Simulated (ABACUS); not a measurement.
The system is TbS.

```
CELL_PARAMETERS angstrom
0.00000 2.75800 2.75800
2.75800 0.00000 2.75800
2.75800 2.75800 0.00000
ATOMIC_POSITIONS crystal
Tb 0.00000 0.00000 0.00000
S 0.50000 0.50000 0.50000
```

```yaml
Program: ABACUS 3.10.1
Task: single point
Functional: PBE
Potentials_or_basis: PseudoDojo NC SR 0.4.1 PBE standard, lanthanides 3+ (f in core)
Cutoff: 776 eV
Density_cutoff: 3102 eV
Basis: plane waves
k_mesh: 8 × 8 × 8
Occupations: fermi-dirac, width 0.05 eV
Spin: collinear spin, ferromagnetic start
Starting_moments: "[1.0, 1.0] μB"
```

On this cell: largest force zero by symmetry; net moment 0.00 μB per cell; band gap on the k mesh none (metal or under the smearing width).

The same run follows on a disturbed copy (atoms moved at random, drawn with an rms of 0.05 Å):

```xyz
2
Lattice="0.0000 2.7580 2.7580 2.7580 0.0000 2.7580 2.7580 2.7580 0.0000" Properties=species:S:1:pos:R:3 pbc="T T T"
Tb   -0.0593   -0.0427    0.0159
S     2.8013    2.7929    2.7949
```

Q: What changes?

A: The energy (extrapolated to zero smearing) moves by +24.7 meV/atom; largest force 0.949 eV/Å; net moment 0.00 μB per cell; band gap on the k mesh none (metal or under the smearing width).

Forces in eV/Å, atoms in the order of the input:
```
Tb   0.753  0.560  0.145
S   -0.753 -0.560 -0.145
```

Caveats: the magnetic or orbital state may not be the lowest; all typed moments are zero, and the program then starts from 1 μB on every atom; spin-orbit coupling is left out, which moves the levels of the heavy elements; the 4f electrons are frozen in the core as for a trivalent ion, so they carry no moment and show no levels.

Of two timed runs behind this (PBE single point; inputs of 2 atoms), the shorter took 4.9 s of wall time and the longer 30 s, on 4 MPI ranks of AMD EPYC 9R45 (Zen 5). Launch command: `OMP_NUM_THREADS=1 mpirun -np 4 abacus > log`. The hosts were shared with other jobs, which can slow a run.
